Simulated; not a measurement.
LiHg under strain

The calculation used an electronic-structure code, DFT r2SCAN, scalar-relativistic, plane waves, PAW. (500 eV cutoff, 12×12×12 k-mesh, Gaussian smearing of 0.10 eV, no spin polarisation)

The relaxed crystal:

```xyz
2
Lattice="3.2949 0.0000 0.0000 0.0000 3.2949 0.0000 0.0000 0.0000 3.2949" Properties=species:S:1:pos:R:3 pbc="T T T"
Li    0.0000    0.0000    0.0000
Hg    1.6474    1.6474    1.6474
```

Deformation: biaxial strain in the a-b plane, with the length and tilt of c and the atoms relaxed, all within the symmetry that the strain leaves. Energies are extrapolated to zero smearing. Stress is positive in compression, on the Cartesian axes of the cell above.

Spin–orbit coupling is left out, which can shift energies with elements as heavy as these.

```csv
strain (%),ΔE (meV/atom),a (Å),b (Å),c (Å),σxx (GPa),σyy (GPa),σzz (GPa)
-6.0,14.5,3.097,3.097,3.636,2.36,2.36,0.00
-4.0,3.9,3.163,3.163,3.509,1.36,1.36,0.00
-2.0,?,3.229,3.229,?,?,?,?
+0.0,0.0,3.295,3.295,3.295,0.00,0.00,0.00
+2.0,0.5,3.361,3.361,3.194,-0.30,-0.30,0.00
+4.0,?,3.427,3.427,?,?,?,?
+6.0,12.9,3.493,3.493,3.129,-2.48,-2.48,-0.01
```

Task: Fill in the row at -2.0 %.

Result: ΔE 1.3 meV/atom; c 3.409 Å; σxx 0.46 GPa; σyy 0.46 GPa; σzz 0.00 GPa.

Task: Fill in the row at +4.0 %.

Result: ΔE 3.8 meV/atom; c 3.156 Å; σxx -1.39 GPa; σyy -1.39 GPa; σzz -0.01 GPa.

Wall times with 2 atoms in the input, where recorded: r2SCAN single point, 4.6 s; r2SCAN cell relaxation (6 runs), 15 to 34 s each. They ran on one thread (processor not recorded). Each time covers all that its run computed. The program was a development build.
